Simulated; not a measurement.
The system is FeAs2 (Lollingite).

```
As Fe
1.0
     5.30120    0.00000    0.00000
     0.00000    5.98580    0.00000
     0.00000    0.00000    2.88220
As Fe
4 2
Direct
  0.32370 0.86240 0.50000
  0.67630 0.13760 0.50000
  0.82370 0.63760 0.00000
  0.17630 0.36240 0.00000
  0.50000 0.50000 0.50000
  0.00000 0.00000 0.00000
```

Base run:

| Property | Result |
| --- | --- |
| Program | unnamed code |
| Functional | PBE |
| Potentials or basis | built-in PAW |
| Cutoff | 420 eV (not typed: the program's choice for these potentials) |
| k mesh | 4 × 4 × 8 |
| Occupations | fermi-dirac, width 0.05 eV |
| Spin | collinear spin, ferromagnetic start |
| Starting moments | [0.0, 0.0, 0.0, 0.0, 3.0, 3.0] μB |
| Fixed moment | 6 μB |

Its results: pressure 19.1 GPa; site moments As +0.10; Fe +2.49 μB; largest force 0.353 eV/Å.

Question: After a change of settings the same cell gave: pressure 12.9 GPa; site moments As +0.03; Fe +2.05 μB; largest force 0.361 eV/Å. Which change was it?
A. fixed moment from 6 μB to 7.5 μB; moments at the start from [0.0, 0.0, 0.0, 0.0, 3.0, 3.0] to [0.0, 0.0, 0.0, 0.0, 3.75, 3.75]
B. fixed moment from 6 μB to 3 μB; moments at the start from [0.0, 0.0, 0.0, 0.0, 3.0, 3.0] to [0.0, 0.0, 0.0, 0.0, 1.5, 1.5]
C. fixed moment from 6 μB to 4.5 μB; moments at the start from [0.0, 0.0, 0.0, 0.0, 3.0, 3.0] to [0.0, 0.0, 0.0, 0.0, 2.25, 2.25]
D. fixed moment from 6 μB to 1.5 μB; moments at the start from [0.0, 0.0, 0.0, 0.0, 3.0, 3.0] to [0.0, 0.0, 0.0, 0.0, 0.75, 0.75]

Answer: C.

Caveats: the total moment is fixed, so each spin has its own Fermi level; only a ferromagnetic start was run, and an antiferromagnetic order may lie lower in energy; the thresholds are loose for stress.

Run times: 7 timed runs behind this (PBE single point; inputs of 6 atoms) took 12 to 21 s of wall time each (median 17 s), on 2 threads of Intel Xeon Platinum 8488C (Sapphire Rapids). Launch command: `dft run input.yaml --threads 2 --pin off --max-ram 5632MiB --backend cpu --events-out ev --progress --plain --runs-dir out`. The hosts were shared, and the program was a development build.
